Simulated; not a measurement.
# AlGaP2: a line through a two-coordinate scan, part 2 of 2

One line of a two-coordinate grid on AlGaP2 (P-4m2, No. 115; 4 atoms in the cell): shift of P3 along [0 0 1] is varied, at volume per atom at fixed shape = 22.20 Å³.

DFT PBEsol, scalar-relativistic, plane waves, PAW. Earlier steps stand in the parts before.

## Step 8: A run with other settings

File input.yaml:

```yaml
crystal:
  lattice:
    - [3.9757053653, 0.0, 0.0]
    - [0.0, 3.9757053653, 0.0]
    - [0.0, 0.0, 5.6170245716]
  atoms:
    - { symbol: Al, position: [0.5, 0.5, 0.5], spin: 1.0 }
    - { symbol: Ga, position: [0.0, 0.0, 0.0], spin: 1.0 }
    - { symbol: P, position: [0.0, 0.5, 0.2802903909], spin: 1.0 }
    - { symbol: P, position: [0.5, 0.0, 0.7197096091], spin: 3.0 }
basis:
  ecutwfc: 420
  xc_grid: 2
kpoints:
  mp_grid: { grid: [8, 8, 6] }
hamiltonian:
  xc: pbesol
  pseudopotentials: { kind: paw, paw: { folder: soft_1 } }
scf:
  occupations: { method: gaussian, width: 0.05 }
output:
  forces: true
  eigenvalues: true
  stress: true
magnetization:
  spin_polarized: true
```

Started as:

```bash
$ dft run input.yaml --threads 1 --pin off --max-ram 2048MiB --backend cpu --events-out ev --progress --plain --runs-dir out
```

Output:

```text
Warning: <dir> the record states the generating functional pbe (its physics header spells it `PBE`), which answers neither for hamiltonian.xc's functional nor for the pbesol family's — results may be inconsistent (PPs are generated against a specific XC)
Warning: <dir> the record states the generating functional pbe (its physics header spells it `PBE`), which answers neither for hamiltonian.xc's functional nor for the pbesol family's — results may be inconsistent (PPs are generated against a specific XC)
Warning: <dir> the record states the generating functional pbe (its physics header spells it `PBE`), which answers neither for hamiltonian.xc's functional nor for the pbesol family's — results may be inconsistent (PPs are generated against a specific XC)
Warning: RAYON_NUM_THREADS=1 ignored (pool sized by the plan → 1); use --threads N
Engine: dft, aarch64-unknown-linux-gnu
Pseudopotentials: kind: paw
Pseudopotential: Al, paw, valence charge 3, recommended cutoff 420 eV (normal), <dir>
Pseudopotential: Ga, paw, valence charge 13, recommended cutoff 420 eV (normal), <dir>
Pseudopotential: P, paw, valence charge 5, recommended cutoff 420 eV (normal), <dir>
Functional definition: PBEsol
  exchange = pbesol_x
  correlation = pbesol_c
Crystal: 4 atoms, lattice volume = 88.784 Å³
Basis set: ecut = 420 eV, 1739 PW (Γ), exchange–correlation on 54×54×80 points (8 copies of the dense FFT grid, shifted against one another)
Bands: 20, of which v1, the nominal top of the filled ones, is band 13 counted from 1 (12 counted from 0)
Symmetry: 4 space group operations
Space group: Pmm2 (ITA 25), of the structure as read, at distance tolerance 4.5e-5 Å
Magnetic group: BNS 25.57 (UNI 155), of the structure as read, at distance tolerance 4.5e-5 Å
k-points: 100 of 384 (time reversal used)
Non-local potential: Al, projectors of the file, l = 0: 2, l = 1: 2, l = 2: 1
Non-local potential: Ga, projectors of the file, l = 0: 2, l = 1: 2, l = 2: 3, l = 3: 1
Non-local potential: P, projectors of the file, l = 0: 2, l = 1: 2, l = 2: 1
PAW form: soft (Blöchl's): semilocal exchange-correlation on the pseudo side does not see the compensation charge
PAW frozen core: Al, regenerated for the run's functional, and the local potential with it (the file was generated under x = pbe(κ = 0.804, μ = 0.2195149727645171), c = pbe(β = 0.06672455060314922))
PAW frozen core: Ga, regenerated for the run's functional, and the local potential with it (the file was generated under x = pbe(κ = 0.804, μ = 0.2195149727645171), c = pbe(β = 0.06672455060314922))
PAW frozen core: P, regenerated for the run's functional, and the local potential with it (the file was generated under x = pbe(κ = 0.804, μ = 0.2195149727645171), c = pbe(β = 0.06672455060314922))
PAW one-centre angular grid: Al, 110 points (default); XC on 64 Gauss nodes
PAW one-centre angular grid: Ga, 590 points (default); XC on 64 Gauss nodes
PAW one-centre angular grid: P, 110 points (default); XC on 64 Gauss nodes
Initial density: superposition of atomic densities (chi_scale 0.1, normalization cell)
Starting moments: Σ|m| = 6 μB on 4 of 4 sites
Initial wavefunctions: pseudopotential atomic-orbital guess
Functional: x = pbesol(κ = 0.804, μ = 0.12345679012345678), c = pbesol(β = 0.046)
SCF iter   1: F=—  HF=-5747.207115 eV  |F-HF|=—  |Δ(HF+E_count)|=         —  Δρ=7.53e-2 (↑6.16e-2 ↓7.53e-2)  dr2=2.06e0  dr2_m=3.48e0  M=0.024 μB ∫|m|=0.586 μB  β_m=0.30  ethr=3.10e-3  ⟨swp⟩=8.0  Hψ=25514  notcnv=0
preconditioner: auto → Kerker (q_TF=auto, 2.223 Å⁻¹)  [metal: Δε(μ)=0.016 eV  Ē_g=12.554 eV  σ=0.050 eV  W_gap=0.18  n_scr=14 (ndim 8)  ℏωp=20.1 eV  f_vac=0.000  D(μ)=0.23/eV (n_scr^D=0)]
spin=Collinear: Kerker preconditioning applied to the charge; magnetization (m = ρ↑ − ρ↓) channel mixes plain (no charge-response kernel on spin).
SCF iter   2: F=—  HF=-5748.313691 eV  |F-HF|=—  |Δ(HF+E_count)|=    1.11e0  Δρ=5.47e-2 (↑4.29e-2 ↓5.47e-2)  dr2=1.16e0  dr2_m=1.75e0  M=0.005 μB ∫|m|=0.432 μB  β_m=0.30  ethr=3.10e-3  ⟨swp⟩=2.0  Hψ=6622  notcnv=0  defer=346
SCF iter   3: F=—  HF=-5748.683005 eV  |F-HF|=—  |Δ(HF+E_count)|=   3.69e-1  Δρ=3.35e-2 (↑3.25e-2 ↓3.35e-2)  dr2=5.40e-2  dr2_m=8.77e-1  M=0.003 μB ∫|m|=0.327 μB  β_m=0.30  ethr=3.10e-3  ⟨swp⟩=2.8  Hψ=6614  notcnv=0  defer=347
SCF iter   4: F=—  HF=-5748.973269 eV  |F-HF|=—  |Δ(HF+E_count)|=   2.90e-1  Δρ=2.35e-2 (↑2.35e-2 ↓2.34e-2)  dr2=2.23e-2  dr2_m=4.44e-1  M=0.000 μB ∫|m|=0.254 μB  β_m=0.30  ethr=2.08e-4  ⟨swp⟩=2.4  Hψ=9366  notcnv=0  defer=359
SCF iter   5: F=—  HF=-5749.129256 eV  |F-HF|=—  |Δ(HF+E_count)|=   1.56e-1  Δρ=1.70e-2 (↑1.70e-2 ↓1.63e-2)  dr2=4.91e-3  dr2_m=2.25e-1  M=0.000 μB ∫|m|=0.198 μB  β_m=0.30  ethr=8.56e-5  ⟨swp⟩=2.2  Hψ=5330  notcnv=0  defer=359
SCF iter   6: F=—  HF=-5749.209637 eV  |F-HF|=—  |Δ(HF+E_count)|=   8.04e-2  Δρ=1.21e-2 (↑1.18e-2 ↓1.21e-2)  dr2=1.50e-3  dr2_m=1.15e-1  M=0.000 μB ∫|m|=0.155 μB  β_m=0.30  ethr=1.89e-5  ⟨swp⟩=2.0  Hψ=6645  notcnv=0  defer=359
SCF iter   7: F=—  HF=-5749.251050 eV  |F-HF|=—  |Δ(HF+E_count)|=   4.14e-2  Δρ=8.61e-3 (↑8.50e-3 ↓8.61e-3)  dr2=1.24e-4  dr2_m=5.95e-2  M=0.000 μB ∫|m|=0.121 μB  β_m=0.30  ethr=5.76e-6  ⟨swp⟩=2.5  Hψ=6617  notcnv=0  defer=359
Mixer restart at iter 7: flushing history
spin-set hold released at iteration 7 (site moments contracting): the magnetisation degrees of freedom join the quasi-Newton model from the next iteration; the mixer history was flushed
SCF iter   8: F=—  HF=-5749.272321 eV  |F-HF|=—  |Δ(HF+E_count)|=   2.13e-2  Δρ=6.17e-3 (↑6.17e-3 ↓6.17e-3)  dr2=7.37e-5  dr2_m=3.09e-2  M=0.000 μB ∫|m|=0.095 μB  β_m=0.65  ethr=4.79e-7  ⟨swp⟩=2.9  Hψ=6801  notcnv=0  defer=361
SCF iter   9: F=—  HF=-5749.297141 eV  |F-HF|=—  |Δ(HF+E_count)|=   2.48e-2  Δρ=4.42e-4 (↑4.42e-4 ↓4.41e-4)  dr2=5.38e-5  dr2_m=1.40e-4  M=0.000 μB ∫|m|=0.017 μB  β_m=0.63  ethr=2.84e-7  ⟨swp⟩=3.9  Hψ=9503  notcnv=0  defer=363
SCF iter  10: F=—  HF=-5749.297288 eV  |F-HF|=—  |Δ(HF+E_count)|=   1.47e-4  Δρ=2.46e-4 (↑2.45e-4 ↓2.46e-4)  dr2=1.15e-5  dr2_m=4.67e-5  M=0.000 μB ∫|m|=0.010 μB  β_m=0.74  ethr=2.07e-7  ⟨swp⟩=2.0  Hψ=6687  notcnv=0  defer=363
SCF iter  11: F=—  HF=-5749.297391 eV  |F-HF|=—  |Δ(HF+E_count)|=   1.03e-4  Δρ=9.39e-5 (↑8.69e-5 ↓9.39e-5)  dr2=2.60e-6  dr2_m=6.48e-6  M=0.000 μB ∫|m|=0.004 μB  β_m=0.87  ethr=4.43e-8  ⟨swp⟩=2.2  Hψ=6322  notcnv=0  defer=363
SCF iter  12: F=—  HF=-5749.297408 eV  |F-HF|=—  |Δ(HF+E_count)|=   1.64e-5  Δρ=1.39e-5 (↑1.39e-5 ↓1.31e-5)  dr2=4.96e-7  dr2_m=1.15e-7  M=0.000 μB ∫|m|=0.001 μB  β_m=0.94  ethr=1.00e-8  ⟨swp⟩=3.1  Hψ=7188  notcnv=0  defer=363
SCF iter  13: F=—  HF=-5749.297408 eV  |F-HF|=—  |Δ(HF+E_count)|=   3.89e-7  Δρ=2.42e-6 (↑2.39e-6 ↓2.42e-6)  dr2=7.96e-8  dr2_m=6.60e-11  M=0.000 μB ∫|m|=0.000 μB  β_m=0.97  ethr=3.85e-10  ⟨swp⟩=11.1  Hψ=23996  notcnv=0
SCF iter  14: F=—  HF=-5749.297408 eV  |F-HF|=—  |Δ(HF+E_count)|=   8.58e-9  Δρ=7.02e-7 (↑7.02e-7 ↓6.84e-7)  dr2=1.82e-9  dr2_m=2.71e-10  M=0.000 μB ∫|m|=0.000 μB  β_m=0.98  ethr=3.06e-10  ⟨swp⟩=4.1  Hψ=10982  notcnv=0
```

It took 72 s on 1 thread of Arm Neoverse V1, shared host.

## Step 9: Reading the log

The clock ran out. It gives no final result.

The size of the job: 4 atoms, 20 bands, 14 SCF cycles over all loops.


## Step 10: The run at (0.250 Å, 22.20 Å³)

File input.yaml:

```yaml
crystal:
  lattice:
    - [3.9757053653, 0.0, 0.0]
    - [0.0, 3.9757053653, 0.0]
    - [0.0, 0.0, 5.6170245716]
  atoms:
    - { symbol: Al, position: [0.5, 0.5, 0.5] }
    - { symbol: Ga, position: [0.0, 0.0, 0.0] }
    - { symbol: P, position: [0.0, 0.5, 0.2955680616] }
    - { symbol: P, position: [0.5, 0.0, 0.7044319384] }
basis:
  ecutwfc: 420
kpoints:
  mp_grid: { grid: [8, 8, 6] }
hamiltonian:
  xc: pbesol
  pseudopotentials: { kind: paw, paw: { folder: soft_1 } }
scf:
  occupations: { method: gaussian, width: 0.05 }
output:
  forces: true
  stress: true
  eigenvalues: true
```

Started as:

```bash
$ dft run input.yaml --threads 1 --pin off --max-ram 2048MiB --backend cpu --events-out ev --progress --plain --runs-dir out
```

Output, cut to the lines that bear on the results:

```text
Warning: <dir> the record states the generating functional pbe (its physics header spells it `PBE`), which answers neither for hamiltonian.xc's functional nor for the pbesol family's — results may be inconsistent (PPs are generated against a specific XC)
[...]
Warning: RAYON_NUM_THREADS=1 ignored (pool sized by the plan → 1); use --threads N
[...]
[... 5 set-up lines as earlier in the session ...]
[...]
Crystal: 4 atoms, lattice volume = 88.784 Å³
Basis set: ecut = 420 eV, 1739 PW (Γ), exchange–correlation on 54×54×80 points (8 copies of the dense FFT grid, shifted against one another)
Bands: 17, of which v1, the nominal top of the filled ones, is band 13 counted from 1 (12 counted from 0)
[... 1 set-up line as earlier in the session ...]
[...]
SCF iter   1: F=—  HF=-5749.386414 eV  |F-HF|=—  |Δ(HF+E_count)|=         —  Δρ=4.36e-2  dr2=1.67e0  ethr=3.10e-3  ⟨swp⟩=7.1  Hψ=6514  notcnv=0
[...]
SCF iter   8: F=-5748.901902 eV  HF=-5748.901902 eV  |F-HF|=1.16e-9  |Δ(HF+E_count)|=   1.13e-7  Δρ=3.01e-6  dr2=6.59e-9  ethr=3.85e-10  ⟨swp⟩=7.2  Hψ=5422  notcnv=0
[...]
SCF converged after 8 iterations
Free energy (F): -5748.901902 eV
[...]
E sigma→0 (E₀):  -5748.901902 eV
Fermi energy:    5.302441 eV
[...]
--- Forces (eV/Å), atoms counted from 1 ---
  atom   1  Al    -0.00000000     0.00000000     0.00000000
  atom   2  Ga    -0.00000000     0.00000000     0.00000000
  atom   3  P      0.00000000     0.00000000    -2.71971491
  atom   4  P      0.00000000     0.00000000     2.71971491
[...]
--- Stress (GPa, compression-positive) ---
       -2.082954       0.000000      -0.000000
        0.000000      -2.082954       0.000000
       -0.000000       0.000000      -6.696532
  P = ⅓ Tr σ = -3.6208 GPa (-36.208 kbar)
--- Band table (eV; the first three rows and the last of 60) ---
  k-point 0: bands = ["-9.2721", "-9.2135", "-9.2135", "-9.2059", "-9.1880", "-6.5198", "-4.0752", "-0.7242", "2.5507", "2.5507", "4.3322", "5.1257", "5.1257", "6.3399", "7.3298", "7.3384", "9.1558"]
[...]
```

Wall time 12 s (1 thread of Arm Neoverse V1, shared host); peak memory 0.38 GiB.

On the map this point reads 220 meV/atom.

## Step 11: Results

This closing draws on all 2 parts.

```
shift of P3 along [0 0 1], its symmetry partners moved as symmetry demands (measured in the relaxed cell) (Å)  step  energy (meV/atom)  slope (meV/atom per Å)  pressure (GPa)  band gap on the k-mesh (eV)  largest force on an atom (eV/Å)
                                                                                                       −0.250     3                237                   −1539           −4.28                         1.16                             2.99
                                                                                                       −0.167     4                129                   −1045           −5.49                         1.33                             2.03
                                                                                                       −0.083     5                 63                    −532           −6.17                         1.44                             1.03
                                                                                                        0.000     6                 40                     −17           −6.32                         1.40                             0.03
                                                                                                        0.083     –                 60                     487           −5.93                         1.25                             0.94
                                                                                                        0.167     7                121                     965           −5.02                         0.81                             1.87
                                                                                                        0.250    10                220                    1401           −3.62                         0.35                             2.72
```

Energies count from the relaxed crystal. Rows without a step come from runs not printed here or follow by symmetry. Slopes come from the forces (and the stress, where the cell changes), not from differences of energies.

| run | outcome |
| --- | --- |
| step 8, run with starting moments, xc_grid 2, spin_polarized true (against step 7) | out of time, 14 SCF cycles |

**Reading.** Along the line the energy is lowest at 0.000 Å, 40 meV/atom from the zero. A fit to energies and slopes at the lowest point and its two neighbours puts the minimum at 0.0029 Å, with a curvature of about 6100 meV/atom per Å². The highest point computed, at −0.250 Å, lies 196 meV/atom above the lowest. This is one cut through a surface in two coordinates; the map's lowest point lies off it.

The gaps are Kohn-Sham values of a semilocal functional, not quasiparticle or optical gaps. Such gaps usually fall short of the measured ones.
